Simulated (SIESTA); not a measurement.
Wanted: the native input for a SIESTA 5.4.2 run.

| Property | Result |
| --- | --- |
| Task | single point |
| Functional | PW91 |
| Potentials or basis | PseudoDojo 0.4 standard (PBE files) |
| Basis | DZP (energy shift 0.003 Ry; two zetas on semicore shells) |
| Grid cutoff | 800 Ry |
| Energy shift | 0.003 Ry |
| k mesh | 10 × 10 × 5 |
| Occupations | fermi-dirac, width 0.05 eV |
| Spin | no spin polarisation |

CuO (Tenorite):

```xyz
4
Lattice="2.3418 -1.7113 0.0000 2.3418 1.7113 0.0000 -0.8500 0.0000 5.0579" Properties=species:S:1:pos:R:3 pbc="T T T"
Cu    0.7459   -0.8557    2.5289
Cu    1.1709    0.8557    0.0000
O     1.7043    0.2793    3.7934
O     2.1293   -0.2793    1.2645
```

These files were run (other wordings do the same):

CuO.fdf

```
SystemName                      Tenorite
SystemLabel                     CuO
NumberOfSpecies                 2
NumberOfAtoms                   4
%block ChemicalSpeciesLabel
  1  29 Cu
  2   8 O
%endblock ChemicalSpeciesLabel

LatticeConstant                 1.0 Ang
%block LatticeVectors
     2.3418500000    -1.7113000000     0.0000000000
     2.3418500000     1.7113000000     0.0000000000
    -0.8500274268     0.0000000000     5.0578693947
%endblock LatticeVectors
AtomicCoordinatesFormat         Fractional
%block AtomicCoordinatesAndAtomicSpecies
     0.5000000000     0.0000000000     0.5000000000  1  Cu
     0.0000000000     0.5000000000     0.0000000000  1  Cu
     0.4184000000     0.5816000000     0.7500000000  2  O
     0.5816000000     0.4184000000     0.2500000000  2  O
%endblock AtomicCoordinatesAndAtomicSpecies

%block kgrid.MonkhorstPack
   10   0   0  0.0
    0  10   0  0.0
    0   0   5  0.0
%endblock kgrid.MonkhorstPack
XC.Functional                   GGA
XC.Authors                      PW91
PAO.BasisSize                   DZP
PAO.EnergyShift                 0.003 Ry
Mesh.Cutoff                     800 Ry
OccupationFunction              FD
ElectronicTemperature           0.05 eV
MaxSCFIterations                120
SCF.MustConverge                false
SCF.Mixer.Method                Pulay
SCF.Mixer.Weight                0.25
SCF.Mixer.History               8
SCF.DM.Tolerance                5.0e-05
SCF.H.Tolerance                 1.0e-03 eV
WriteForces                     true
Charge.Mulliken                 end
%block PAO.Basis
  Cu 5
  n=3 0 2
    2.369 0.000
  n=4 0 2
    7.268 0.000
  n=3 1 2
    2.657 0.000
  n=4 1 1
    7.268
  n=3 2 2
    4.917 0.000
%endblock PAO.Basis
```

Potentials or basis: PseudoDojo 0.4 standard (PBE files), DZP (energy shift 0.003 Ry; two zetas on semicore shells).

Command:

```bash
$ siesta < CuO.fdf > CuO.out 2>&1
```

Results of the run:

```
Pressure               : 6.2 GPa
Largest force          : 0.120 eV/Å
Band gap on the k mesh : none (metal or under the smearing width)
```

Caveat: short orbitals over semicore shells can move pressures by several GPa; the potentials were made for another functional, which shifts forces and pressure; the basis of atomic orbitals isn't converged, which shifts pressures, moduli and gaps; the run has no spin polarisation; semilocal functionals often make such compounds metallic where correlation or magnetic order opens a gap, which also shifts bond lengths.

Wall time 55 s on 1 thread of Intel(R) Xeon(R) Platinum 8488C (Sapphire Rapids), with other jobs on the host, peak memory 0.33 GiB.
